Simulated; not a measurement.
The system is CrSiTe3.

```
Te Cr Si
1.0
     3.41526    1.97180    7.25768
    -3.41526    1.97180    7.25768
     0.00000   -3.94360    7.25768
Te Cr Si
6 2 2
Direct
  0.43975 0.07765 0.72118
  0.07765 0.72118 0.43975
  0.72118 0.43975 0.07765
  0.27882 0.56025 0.92235
  0.92235 0.27882 0.56025
  0.56025 0.92235 0.27882
  0.66619 0.66619 0.66619
  0.33381 0.33381 0.33381
  0.05220 0.05220 0.05220
  0.94780 0.94780 0.94780
```

The cell is a database's computed one.

* Program: an electronic-structure code
* Task: relaxation of cell and atoms
* Functional: PBE
* Potentials or basis: built-in PAW
* Cutoff: 420 eV (not typed: the program's choice for these potentials)
* k mesh: 5 × 5 × 5
* Occupations: fermi-dirac, width 0.05 eV
* Spin: collinear spin, ferromagnetic start
* Starting moments: [0.0, 0.0, 0.0, 0.0, 0.0, 0.0, 3.0, 3.0, 0.0, 0.0] μB

At the start: volume 29.32 Å³/atom.

Q: Where does the relaxation end?

A: It ends after 8 steps and the volume is 30.81 Å³/atom (+5.1 %); space group R-3 (No. 148, to 0.05 Å); moment 6.00 μB per cell.

Step by step:
| step | energy change (eV) | largest force (eV/Å) | volume (Å³) |
| --- | --- | --- | --- |
| 1 | 0.0000 | 0.2167 | 293.25 |
| 2 | -0.0058 | 0.1977 | 298.36 |
| 3 | -0.0254 | 0.0306 | 299.10 |
| 4 | -0.0284 | 0.0131 | 302.81 |
| 5 | -0.0294 | 0.0252 | 306.21 |
| 6 | -0.0294 | 0.0268 | 307.63 |
| 7 | -0.0295 | 0.0006 | 308.13 |
| 8 | -0.0328 | 0.0006 | 308.13 |

Final structure:
```
CELL_PARAMETERS angstrom
3.41673 1.97265 7.61932
-3.41673 1.97265 7.61932
0.00000 -3.94530 7.61932
ATOMIC_POSITIONS crystal
Te 0.43835 0.07472 0.71294
Te 0.07472 0.71294 0.43835
Te 0.71294 0.43835 0.07472
Te 0.28706 0.56165 0.92528
Te 0.92528 0.28706 0.56165
Te 0.56165 0.92528 0.28706
Cr 0.66648 0.66648 0.66648
Cr 0.33352 0.33352 0.33352
Si 0.04996 0.04996 0.04996
Si 0.95004 0.95004 0.95004
```

Caveat: the plane-wave basis is chosen anew once the cell has moved, so the energies of steps on either side of that aren't comparable; only a ferromagnetic start was run, and an antiferromagnetic order may lie lower in energy.

A run of the PBE cell relaxation behind this (10 atoms in its input) took 4 min on 4 threads of Arm Neoverse V2, with a peak memory of 1.5 GiB. Command: `dft run input.yaml --threads 4 --pin off --max-ram 11264MiB --backend cpu --events-out ev --progress --plain --runs-dir out`. The host was shared, and the program was a development build.
